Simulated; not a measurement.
**Stress against strain in W**

```xyz
1
Lattice="0.0000 2.0300 2.0300 2.0300 0.0000 2.0300 2.0300 2.0300 0.0000" Properties=species:S:1:pos:R:3 pbc="T T T"
W     0.0000    0.0000    0.0000
```

The geometry is COD entry 1534935, unchecked; take it as a test cell.

Spin–orbit coupling is left out, though it moves levels of the heavy atoms by tenths of an eV or more.

Level of theory: DFT, PBE, all-electron LAPW, scalar-relativistic.

Sampling and basis: a Γ-centred 14×14×14 k mesh, Fermi–Dirac smearing of 0.05 eV, basis error target 0.25 meV/atom, no spin polarisation.

The strain is applied along the Cartesian axes of the cell as listed (the other components stay zero). Fractional coordinates are held (clamped ions).

σ is the change of stress from the unstrained cell, whose pressure is -4.57 GPa (positive in compression); in σ tension is positive, so slopes are stress–strain coefficients at that pressure. In a metal the k mesh adds noise.

Only quantities that a quadratic follows smoothly over the whole series are listed; rougher ones are left out.

```csv
εxx = εyy,σzz (GPa),σxx (GPa)
-0.0300,-23.80,-15.50
-0.0200,-15.73,-9.52
-0.0100,-7.74,-4.42
0.0000,0.00,0.00
0.0200,13.81,7.51
0.0300,19.78,10.76
```

(1) Fit the series and read off the stiffness at zero strain.

(2) One run, at εxx = εyy = 0.0100, is withheld. Predict its row.

## Answers

(1) Least-squares fits y = p0 + p1 x + p2 x² to the rows give σzz (GPa): p1 = 731, p2 = -2100; σxx (GPa): p1 = 434, p2 = -2700. So 2 C12 = 731 GPa and C11 + C12 = 434 GPa.

(2) The fits give 6.99, 4.15; the run gave 7.17, 3.98.

Timing: 7 timed runs behind this needed 20 to 54 s of wall time each (median 25 s), on one thread of various Arm Neoverse and Intel Xeon processors. Launch command of the longest: `dft run input.yaml --threads 1 --pin off --max-ram 3072MiB --backend cpu --events-out ev --progress --plain --runs-dir out`. The hosts were shared with other jobs. The program was a development build.
